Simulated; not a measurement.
# CaGe2Pd2 (I4/mmm): a series of runs

The runs below take CaGe2Pd2 through relaxation of cell and atoms, with PBEsol.

Everything below comes from runs of the program. Logs are shortened: lines on timing, memory, paths and dates and some standing lists are left out, and cuts for length are marked.

**1. The crystal as given**

It takes space group I4/mmm (No. 139, tetragonal). Conventional cell: a = 4.309 Å, b = 4.309 Å, c = 10.112 Å, α = 90.00°, β = 90.00°, γ = 90.00°. Pd (site symmetry -4m2) has 4 Ge at 2.50 Å as nearest neighbours. Ge (site symmetry 4mm) has 1 Ge at 2.50 Å and 4 Pd at 2.50 Å as nearest neighbours. Ca (site symmetry 4/mmm) has 8 Ge at 3.29 Å and 8 Pd at 3.32 Å as nearest neighbours.

The cell is a database's computed one.

**2. Relaxation of cell and atoms, PBEsol**

Contents of input.yaml:

```yaml
crystal:
  lattice:
    - [-2.1545804327, 2.1545804327, 5.0560525547]
    - [2.1545804327, -2.1545804327, 5.0560525547]
    - [2.1545804327, 2.1545804327, -5.0560525547]
  atoms:
    - { symbol: Pd, position: [0.25, 0.75, 0.5] }
    - { symbol: Pd, position: [0.75, 0.25, 0.5] }
    - { symbol: Ge, position: [0.6237858, 0.6237858, 0.0] }
    - { symbol: Ge, position: [0.3762142, 0.3762142, 0.0] }
    - { symbol: Ca, position: [0.0, 0.0, 0.0] }
hamiltonian:
  xc: pbesol
  pseudopotentials: { kind: paw }
kpoints:
  mp_grid: { grid: [9, 9, 9] }
scf:
  occupations: { method: fermi_dirac, width: 0.05 }
output:
  forces: true
  stress: true
  eigenvalues: true
  write_density: true
  write_potential: true
  elf: true
  volumetric_format: npy
relax:
  f_tol: 0.01
  max_steps: 40
  cell: { stress_tol: 0.05 }
```

Potentials or basis: built-in PAW.

The run is started by

```console
> dft run input.yaml --threads 2 --pin off --max-ram 5632MiB --backend cpu --events-out ev --progress --plain --runs-dir out
```

The log of the run:

```text
Warning: RAYON_NUM_THREADS=2 ignored (pool sized by the plan → 2); use --threads N
Engine: dft, x86_64-unknown-linux-gnu
Pseudopotentials: kind: paw
Pseudopotential: Pd, paw, valence charge 18, recommended cutoff 420 eV (normal), Pd.paw
Pseudopotential: Ge, paw, valence charge 14, recommended cutoff 420 eV (normal), Ge.paw
Pseudopotential: Ca, paw, valence charge 10, recommended cutoff 420 eV (normal), Ca.paw
Functional definition: PBEsol
  exchange = pbesol_x
  correlation = pbesol_c
Crystal: 5 atoms, lattice volume = 93.885 Å³
Basis set: ecut = 420 eV, 1825 PW (Γ), exchange–correlation on 80×80×80 points (8 copies of the dense FFT grid, shifted against one another)
Bands: 45, of which v1, the nominal top of the filled ones, is band 37 counted from 1 (36 counted from 0)
Symmetry: 16 space group operations
Space group: I4/mmm (ITA 139), of the structure as read, at distance tolerance 4.5e-5 Å
k-points: 75 of 729
Non-local potential: Pd, projectors of the file, l = 0: 2, l = 1: 2, l = 2: 2, l = 3: 1
Non-local potential: Ge, projectors of the file, l = 0: 2, l = 1: 2, l = 2: 3, l = 3: 1
Non-local potential: Ca, projectors of the file, l = 0: 3, l = 1: 2, l = 2: 2
PAW form: soft (Blöchl's): semilocal exchange-correlation on the pseudo side does not see the compensation charge
PAW frozen core: Pd, regenerated for the run's functional, and the local potential with it (the file was generated under x = pbe(κ = 0.804, μ = 0.2195149727645171), c = pbe(β = 0.06672455060314922))
PAW frozen core: Ge, regenerated for the run's functional, and the local potential with it (the file was generated under x = pbe(κ = 0.804, μ = 0.2195149727645171), c = pbe(β = 0.06672455060314922))
PAW frozen core: Ca, regenerated for the run's functional, and the local potential with it (the file was generated under x = pbe(κ = 0.804, μ = 0.2195149727645171), c = pbe(β = 0.06672455060314922))
PAW one-centre angular grid: Pd, 590 points (default); XC on 64 Gauss nodes
PAW one-centre angular grid: Ge, 590 points (default); XC on 64 Gauss nodes
PAW one-centre angular grid: Ca, 110 points (default); XC on 64 Gauss nodes
Initial density: superposition of atomic densities (neutral atoms: chi_scale 0, normalization atom), corrected by the library's trained network
Initial wavefunctions: pseudopotential atomic-orbital guess
Functional: x = pbesol(κ = 0.804, μ = 0.12345679012345678), c = pbesol(β = 0.046)
SCF iter   1: F=—  HF=-24117.761016 eV  |F-HF|=—  |Δ(HF+E_count)|=         —  Δρ=6.33e-3  dr2=3.93e-2  ethr=1.77e-3  ⟨swp⟩=7.1  Hψ=13660  notcnv=0  defer=13
preconditioner: auto → Kerker (q_TF=auto, 2.622 Å⁻¹)  [metal: Δε(μ)=0.025 eV  Ē_g=16.488 eV  σ=0.050 eV  W_gap=0.12  n_scr=32 (ndim 8)  ℏωp=28.7 eV  f_vac=0.000  D(μ)=3.03/eV (n_scr^D=30)]
SCF iter   2: F=—  HF=-24117.753755 eV  |F-HF|=—  |Δ(HF+E_count)|=   7.26e-3  Δρ=2.62e-3  dr2=8.65e-3  ethr=5.31e-5  ⟨swp⟩=2.4  Hψ=5938  notcnv=0  defer=130
[... 72 lines left out ...]
  E_local      = -10223.483795  (includes V_loc(G=0)·N_el)
  E_nonlocal   = 1342.701828
  E_hartree    = 4324.349134
  E_xc         = -623.965562
  E_vxc        = -725.943360  (∫ρ·V_xc dr)
  E_paw        = -12165.607765  (= ΣΔE_a)
  E_vpaw       = -1352.149859  (= ΣTr[D̂ρ^β])
  E_aug_tail   = 0.000977  (compensation charges beyond the density's cutoff)
  E_ewald      = -8306.688955
  E_core_change = 2.559715  (= ΣΔE_core)
  E_smearing   = -0.023233  (= −TS)
  E_closure    = -0.000000  (closes the sum)
  Σ components = -24117.766928   (vs F -24117.766928, Δ=0.00e0)
--- Forces (eV/Å), atoms counted from 1 ---
  atom   1  Pd    -0.00000000     0.00000000    -0.00000000
  atom   2  Pd     0.00000000     0.00000000     0.00000000
  atom   3  Ge    -0.00000000    -0.00000000     0.00219671
  atom   4  Ge     0.00000000    -0.00000000    -0.00219671
  atom   5  Ca    -0.00000000    -0.00000000     0.00000000
  max |Σ_I F_I| component: 2.78e-17 eV/Å
--- Stress (GPa, compression-positive) ---
       -0.026962      -0.000000       0.000000
       -0.000000      -0.026962      -0.000000
        0.000000      -0.000000      -0.003373
  P = ⅓ Tr σ = -0.0191 GPa (-0.191 kbar)
--- Band table (eV; the first three rows and the last of 75) ---
  k-point 0: bands = ["-71.4475", "-71.4367", "-37.2576", "-37.2576", "-37.1945", "-37.1805", "-37.1805", "-37.1786", "-27.2878", "-11.1589", "-11.0871", "-11.0871", "-11.0284", "-11.0220", "-11.0152", "-11.0089", "-11.0089", "-11.0000", "-10.9568", "-8.3993", "-8.3993", "-8.3829", "2.3108", "5.1666", "7.5709", "8.6378", "8.6378", "8.7965", "10.0480", "10.2642", "10.2642", "10.6881", "11.0595", "11.3539", "11.9455", "12.7363", "12.7363", "14.4040", "15.2238", "15.2238", "16.4960", "17.1036", "17.8352", "18.1669", "18.3909"]
  k-point 1: bands = ["-71.4469", "-71.4374", "-37.2587", "-37.2478", "-37.1935", "-37.1906", "-37.1797", "-37.1794", "-27.2874", "-11.1589", "-11.0877", "-11.0876", "-11.0282", "-11.0215", "-11.0154", "-11.0096", "-11.0091", "-11.0004", "-10.9565", "-8.4046", "-8.4032", "-8.3823", "2.4619", "5.2029", "7.7268", "8.4533", "8.7479", "8.9555", "9.6477", "10.2054", "10.6231", "10.7807", "10.9193", "11.2375", "11.2825", "12.5859", "12.9337", "13.7286", "14.4706", "16.1100", "16.8663", "17.6505", "17.6593", "18.3271", "18.5087"]
  k-point 2: bands = ["-71.4453", "-71.4390", "-37.2614", "-37.2229", "-37.2162", "-37.1910", "-37.1818", "-37.1775", "-27.2863", "-11.1589", "-11.0897", "-11.0887", "-11.0278", "-11.0203", "-11.0153", "-11.0112", "-11.0095", "-11.0015", "-10.9557", "-8.4167", "-8.4129", "-8.3803", "2.8464", "5.2926", "7.8623", "8.4603", "9.0464", "9.2826", "9.3791", "9.6194", "10.4217", "10.6146", "10.6817", "11.0019", "11.2827", "12.2424", "12.9478", "12.9918", "13.8097", "17.1341", "17.2771", "17.3451", "17.8677", "18.5917", "18.6469"]
  k-point 74: bands = ["-71.4472", "-71.4371", "-37.2554", "-37.2553", "-37.1941", "-37.1829", "-37.1828", "-37.1790", "-27.2873", "-11.1595", "-11.0889", "-11.0884", "-11.0321", "-11.0181", "-11.0105", "-11.0080", "-11.0077", "-11.0048", "-10.9555", "-8.4043", "-8.3980", "-8.3900", "3.2519", "3.8325", "7.7787", "8.7534", "8.7770", "8.9247", "9.5100", "9.9081", "9.9586", "10.3638", "10.9846", "11.5620", "11.8040", "12.6945", "14.4786", "15.2978", "15.9536", "16.8290", "16.9191", "16.9422", "17.1539", "17.1874", "18.2005"]
--- Relaxed structure (4 steps of the walk, 4 accepted, 1 SCFs on fresh bases) ---
  F+E_penalty+E_count = -24117.76692816 eV   max|allowed force component| = 2.197e-3 eV/Å   (the final SCF, on the basis selected at the relaxed cell)
  cell:  # Å, volume = 91.8787 Å³
    - [-2.1278012808129767, 2.1278012808129767, 5.073322640017302]
    - [2.1278012808129767, -2.1278012808129767, 5.073322640017302]
    - [2.1278012808129767, 2.1278012808129767, -5.073322640017302]
  atoms:
    - { symbol: Pd, position: [0.24999999999999994, 0.7500000000000001, 0.5000000000000001] }
    - { symbol: Pd, position: [0.7500000000000001, 0.24999999999999994, 0.5000000000000001] }
    - { symbol: Ge, position: [0.6229505075378475, 0.6229505075378475, -6.511881243616583e-35] }
    - { symbol: Ge, position: [0.37704949246215247, 0.37704949246215247, -4.843738111536712e-35] }
    - { symbol: Ca, position: [-8.577459674367149e-21, -8.577459674367141e-21, -1.8994886752472065e-35] }
```

rho_z.tsv:

```text
# z_ang	rho[e/angstrom^3]
# format = dft-planar-average/11
# lattice	-2.127801281	2.127801281	5.073322640
# lattice	2.127801281	-2.127801281	5.073322640
# lattice	2.127801281	2.127801281	-5.073322640
# sites	5
# site	46	2.127801281	-0.000000000	2.536661320
# site	46	-0.000000000	2.127801281	2.536661320
# site	32	0.000000000	-0.000000000	6.320857827
# site	32	0.000000000	-0.000000000	3.825787453
# site	20	-0.000000000	-0.000000000	-0.000000000
0.000000	1.546617e0
0.147465	1.479381e0
0.294931	1.301888e0
0.442396	1.071589e0
0.589862	8.469795e-1
0.737327	6.637866e-1
[... 32 lines left out ...]
5.603686	1.301888e0
5.751151	1.479381e0
```

v_z.tsv:

```text
# z_ang	v_es[eV]	v_tot[eV]
# format = dft-planar-average/11
# xc	pbesol
# density_cutoff_ev	1680
# datasets	Pd=:simpson_from_first_knot:soft:shift=-946360	Ge=:simpson_from_first_knot:soft:shift=-1170623	Ca=:simpson_from_first_knot:soft:shift=-396807
# lattice	-2.127801281	2.127801281	5.073322640
# lattice	2.127801281	-2.127801281	5.073322640
# lattice	2.127801281	2.127801281	-5.073322640
# sites	5
# site	46	2.127801281	-0.000000000	2.536661320
# site	46	-0.000000000	2.127801281	2.536661320
# site	32	0.000000000	-0.000000000	6.320857827
# site	32	0.000000000	-0.000000000	3.825787453
# site	20	-0.000000000	-0.000000000	-0.000000000
0.000000	3.766160e0	-7.918559e0
0.147465	3.857377e0	-7.807250e0
0.294931	4.125214e0	-7.477212e0
0.442396	4.552181e0	-6.946085e0
0.589862	5.110116e0	-6.250916e0
0.737327	5.759789e0	-5.444859e0
[... 32 lines left out ...]
5.603686	4.125214e0	-7.477212e0
5.751151	3.857377e0	-7.807250e0
```

Run time: 24 s. Hardware: 2 threads of Intel Xeon 6975P-C (Granite Rapids), shared host; peak memory 0.6 GiB.

What came out:

```yaml
Free_energy: -24117.7669 eV
Relaxed_volume: 18.38 Å³/atom
Relaxed_cell: a = 5.899 Å, b = 5.899 Å, c = 5.899 Å, α = 137.71°, β = 137.71°, γ = 61.35°
Space_group_after_relaxing_to_0.05_Å: I4/mmm (No. 139)
Energy_gained_by_relaxing: 2.9 meV/atom
Ionic_steps: 5
Pressure_after_relaxing: 0.0 GPa
Band_gap_on_the_k_mesh: none (metal or under the smearing width)
```

Forces in eV/Å, atoms in the order of the input:
```
Pd   0.000  0.000  0.000
Pd   0.000  0.000  0.000
Ge   0.000  0.000  0.002
Ge   0.000  0.000 -0.002
Ca   0.000  0.000  0.000
```

Step by step:
```tsv
step	energy change (eV)	largest force (eV/Å)	volume (Å³)
1	0.0000	0.1425	93.89
2	-0.0142	0.0457	91.69
3	-0.0149	0.0151	91.90
4	-0.0151	0.0023	91.88
5	-0.0147	0.0022	91.88
```

Final structure:
```
CELL_PARAMETERS angstrom
-2.12780 2.12780 5.07332
2.12780 -2.12780 5.07332
2.12780 2.12780 -5.07332
ATOMIC_POSITIONS crystal
Pd 0.25000 0.75000 0.50000
Pd 0.75000 0.25000 0.50000
Ge 0.62295 0.62295 0.00000
Ge 0.37705 0.37705 0.00000
Ca 0.00000 0.00000 0.00000
```

Caveat: the plane-wave basis is chosen anew once the cell has moved, so the energies of steps on either side of that aren't comparable; the PAW data sets come from PBE, with cores solved anew for the run's functional, which leaves a small shift of forces and pressure.

**3. Relaxation of cell and atoms, PBEsol, target pressure 2 GPa, at which the enthalpy is minimised**

Edit input.yaml of step 2 so:

```diff
@@ -22,6 +22,2 @@
   eigenvalues: true
-  write_density: true
-  write_potential: true
-  elf: true
-  volumetric_format: npy
 relax:
@@ -29,2 +25,2 @@
   max_steps: 40
-  cell: { stress_tol: 0.05 }
+  cell: { stress_tol: 0.05, p_target: 2.0 }
```

Potentials or basis: built-in PAW.

The run is started by

```console
> dft run input.yaml --threads 2 --pin off --max-ram 5632MiB --backend cpu --events-out ev --progress --plain --runs-dir out
```

Wall time 27 s (2 threads of Intel Xeon 6975P-C (Granite Rapids), shared host); peak memory 0.6 GiB.

It converged, with:

```
Free energy                                            : -24117.7559 eV
Relaxed volume                                         : 18.01 Å³/atom
Relaxed cell                                           : a = 5.876 Å, b = 5.876 Å, c = 5.876 Å, α = 137.94°, β = 137.94°, γ = 60.99°
Space group after relaxing (to 0.05 Å)                 : I4/mmm (No. 139)
Energy change on relaxing (the enthalpy is what falls) : -0.7 meV/atom
Ionic steps                                            : 6
Pressure after relaxing                                : 2.0 GPa
Largest force after relaxing                           : 0.006 eV/Å
Band gap on the k mesh                                 : none (metal or under the smearing width)
```

Forces in eV/Å, atoms in the order of the input:
```
Pd   0.000  0.000  0.000
Pd   0.000  0.000  0.000
Ge   0.000  0.000 -0.006
Ge   0.000  0.000  0.006
Ca   0.000  0.000  0.000
```

Step by step:
| step | energy change (eV) | largest force (eV/Å) | volume (Å³) |
| --- | --- | --- | --- |
| 1 | 0.0000 | 0.1425 | 93.89 |
| 2 | 0.0050 | 0.1368 | 89.57 |
| 3 | -0.0051 | 0.0407 | 90.15 |
| 4 | -0.0051 | 0.0010 | 90.10 |
| 5 | -0.0045 | 0.0060 | 90.05 |
| 6 | -0.0037 | 0.0061 | 90.05 |

Final structure:
```xyz
5
Lattice="-2.1086 2.1086 5.0634 2.1086 -2.1086 5.0634 2.1086 2.1086 -5.0634" Properties=species:S:1:pos:R:3 pbc="T T T"
Pd    2.1086    0.0000    2.5317
Pd    0.0000    2.1086    2.5317
Ge    0.0000    0.0000    6.2965
Ge    0.0000    0.0000    3.8304
Ca    0.0000    0.0000    0.0000
```

Levels at points of the mesh, in eV from the Fermi level:
| k point | band 33 | band 34 | band 35 | band 36 | band 37 | band 38 | band 39 | band 40 | band 41 | band 42 |
| --- | --- | --- | --- | --- | --- | --- | --- | --- | --- | --- |
| (0.00, 0.00, 0.00) | -2.32 | -2.09 | -1.41 | -0.62 | -0.62 | 1.00 | 1.86 | 1.86 | 3.23 | 3.77 |

Caveat: the plane-wave basis is chosen anew once the cell has moved, so the energies of steps on either side of that aren't comparable; the PAW data sets come from PBE, with cores solved anew for the run's functional, which leaves a small shift of forces and pressure.

(Continued in part 2 of 3.)
